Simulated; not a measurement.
## TiPt under compression and expansion

```cif
data_structure
_symmetry_space_group_name_H-M 'P 1'
_symmetry_Int_Tables_number 1
_cell_length_a 3.1920
_cell_length_b 3.1920
_cell_length_c 3.1920
_cell_angle_alpha 90.000
_cell_angle_beta 90.000
_cell_angle_gamma 90.000
_cell_volume 32.52
loop_
_atom_site_label
_atom_site_type_symbol
_atom_site_fract_x
_atom_site_fract_y
_atom_site_fract_z
_atom_site_occupancy
Ti1 Ti 0.50000 0.50000 0.50000 1
Pt1 Pt 0.00000 0.00000 0.00000 1
```

The runs use the primitive cell with vectors (3.192, 0.000, 0.000), (0.000, 3.192, 0.000), (0.000, 0.000, 3.192) Å, to which the k mesh refers.

The geometry is COD entry 1523470, unchecked; take it as a test cell.

No spin–orbit coupling, which matters for the heavy atoms here.

Methods: DFT, PBEsol, all-electron LAPW, scalar-relativistic; DFT, PBEsol, PAW with the program's default frozen-core files, scalar-relativistic.

For LAPW: a Γ-centred 10×10×10 k mesh, Fermi–Dirac smearing of 0.05 eV, basis error target 0.5 meV/atom, no spin polarisation. PAW takes a cutoff of 420 eV at this cell (files made with PBE, cores remade for this functional). The runs share mesh, smearing and spin set-up. Plane-wave (PAW) pressures include the program's estimate of the Pulay term.

The cell above is scaled evenly, with fractional coordinates and shape held.

| V/V(cell) | V (Å³/atom) | P, LAPW (GPa) | P, PAW (GPa) | free energy over the lowest listed, PAW (meV/atom) |
| --- | --- | --- | --- | --- |
| 0.9400 | 15.286 | 2.86 | 2.87 | 1.3 |
| 0.9600 | 15.611 | -1.48 | -1.46 | 0.0 |
| 0.9800 | 15.936 | -5.34 | -5.33 | 7.0 |
| 0.9900 | 16.099 | -7.11 | -7.10 | 13.3 |
| 1.0000 | 16.261 | -8.78 | -8.77 | 21.3 |
| 1.0100 | 16.424 | -10.35 | -10.34 | 31.0 |
| 1.0200 | 16.587 | -11.84 | -11.83 | 42.3 |
| 1.0400 | 16.912 | -14.56 | -14.55 | 69.1 |
| 1.0600 | 17.237 | -16.97 | -16.96 | 101.2 |

(1) What do Birch–Murnaghan fits to the pressures give?

Results:

(1) LAPW: V0 = 15.50 Å³/atom, B0 = 203 GPa, B0′ = 4.6; PAW: V0 = 15.50 Å³/atom, B0 = 203 GPa, B0′ = 4.6.

Timing: 18 timed runs behind this (inputs of 2 atoms) took 3.6 to 34 s of wall time each (median 18 s), on one thread of Arm Neoverse V2. Launch command: `dft run input.yaml --threads 1 --pin off --max-ram 3072MiB --backend cpu --events-out ev --progress --plain --runs-dir out`. The hosts were shared, so the times are rough. The program was a development build.
